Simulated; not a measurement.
Crystal: Cu2O (Cuprite).

```
Cu O
1.0
     4.26000    0.00000    0.00000
     0.00000    4.26000    0.00000
     0.00000    0.00000    4.26000
Cu O
4 2
Direct
  0.75000 0.25000 0.75000
  0.75000 0.75000 0.25000
  0.25000 0.75000 0.75000
  0.25000 0.25000 0.25000
  0.50000 0.50000 0.50000
  0.00000 0.00000 0.00000
```

- Program: an electronic-structure code
- Task: relaxation of cell and atoms
- Functional: LDA
- Potentials or basis: built-in PAW
- Cutoff: 420 eV (not typed: the program's choice for these potentials)
- k mesh: 6 × 6 × 6
- Occupations: fermi-dirac, width 0.05 eV
- Spin: no spin polarisation
- Hubbard terms: Cu d U = 7 eV

At the start: volume 12.88 Å³/atom.

Question: Where does the relaxation end?

Answer: It ends after 7 steps and the volume is 12.50 Å³/atom (-3.0 %); space group Pn-3m (No. 224, to 0.05 Å).

The path:
| step | energy change (eV) | largest force (eV/Å) | volume (Å³) |
| --- | --- | --- | --- |
| 1 | 0.0000 | 0.0000 | 77.31 |
| 2 | -0.0219 | 0.0000 | 76.25 |
| 3 | -0.0336 | 0.0000 | 74.98 |
| 4 | -0.0334 | 0.0000 | 75.05 |
| 5 | -0.0271 | 0.0000 | 75.05 |
| 6 | -0.0274 | 0.0000 | 74.98 |
| 7 | -0.0274 | 0.0000 | 74.98 |

Final structure:
```xyz
6
Lattice="4.2167 0.0000 0.0000 0.0000 4.2167 0.0000 0.0000 0.0000 4.2167" Properties=species:S:1:pos:R:3 pbc="T T T"
Cu    3.1625    1.0542    3.1625
Cu    3.1625    3.1625    1.0542
Cu    1.0542    3.1625    3.1625
Cu    1.0542    1.0542    1.0542
O     2.1084    2.1084    2.1084
O     0.0000    0.0000    0.0000
```

Caveat: the plane-wave basis is chosen anew once the cell has moved, so the energies of steps on either side of that aren't comparable; the pressure holds a Pulay correction of +0.5 GPa for the finite cutoff; the PAW data sets come from PBE, with cores solved anew for the run's functional, which leaves a small shift of forces and pressure.

Run time: a run of the LDA+U cell relaxation behind this (6 atoms in its input) took 13 s of wall time on 2 threads of Intel Xeon Platinum 8559C (Emerald Rapids). Launch command: `dft run input.yaml --threads 2 --pin off --max-ram 5120MiB --backend cpu --events-out ev --progress --plain --runs-dir out`. The host was shared, and the program was a development build.
